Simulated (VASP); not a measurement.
Here is a VASP 6.6.1 calculation.

Contents of INCAR:

```
SYSTEM = SiO2
PREC = Accurate ; ENCUT = 600
EDIFF = 1E-7 ; ISMEAR = 0
SIGMA = 0.02 ; LREAL = .False.
LASPH = .True. ; NELM = 100
ALGO = Fast ; ISIF = 3
LWAVE = .False. ; LCHARG = .False.
GGA = PE ; IVDW = 12
IBRION = 2 ; NSW = 70
EDIFFG = -0.02
```

Contents of KPOINTS:

```
regular mesh
0
Gamma
  6 6 4
  0 0 0
```

The input POSCAR:

```
SiO2
1.0
    4.9738876677     -0.0000000029      0.0000000000
   -2.4869438313      4.3075130773      0.0000000000
    0.0000000000      0.0000000000      5.4796199705
Si O
3 6
Direct
    0.5290284576      0.5290284576      0.0000000000
    0.0000000000      0.4709715424      0.6666666667
    0.4709715424      0.0000000000      0.3333333333
    0.2669322089      0.4140807775      0.7858959966
    0.5859192225      0.8528514314      0.1192293299
    0.1471485686      0.7330677911      0.4525626633
    0.4140807775      0.2669322089      0.2141040034
    0.7330677911      0.1471485686      0.5474373367
    0.8528514314      0.5859192225      0.8807706701
```

Potentials or basis: VASP PAW PBE potentials, release 64 (Si, O).

Command:

```sh
$ cat potpaw_PBE.64/Si/POTCAR potpaw_PBE.64/O/POTCAR > POTCAR
$ mpirun -np 1 vasp_std > vasp.out
```

Question: What does it give for the relaxed volume?

Answer: 12.55 Å³/atom.

Question: What does it give for the band gap on the k mesh?

Answer: 5.85 eV, indirect (least direct gap 6.13 eV).

Forces on the atoms (eV/Å):
```
Si   0.002  0.004  0.000
Si   0.002 -0.004  0.000
Si  -0.005  0.000  0.000
O    0.005  0.001  0.003
O   -0.003  0.004  0.003
O   -0.002 -0.005  0.003
O   -0.002  0.005 -0.003
O   -0.003 -0.004 -0.003
O    0.005 -0.001 -0.003
```

A k mesh can miss the band edges. Expect the measured gap to be larger: semilocal functionals such as PBE lack the derivative discontinuity.

The PBE+D3(BJ) cell relaxation behind this (9 atoms in its input) needed 15 min of wall time on one MPI rank of Intel Xeon Platinum 8259CL (Skylake/Cascade Lake). The host was shared with other jobs, which can slow a run.
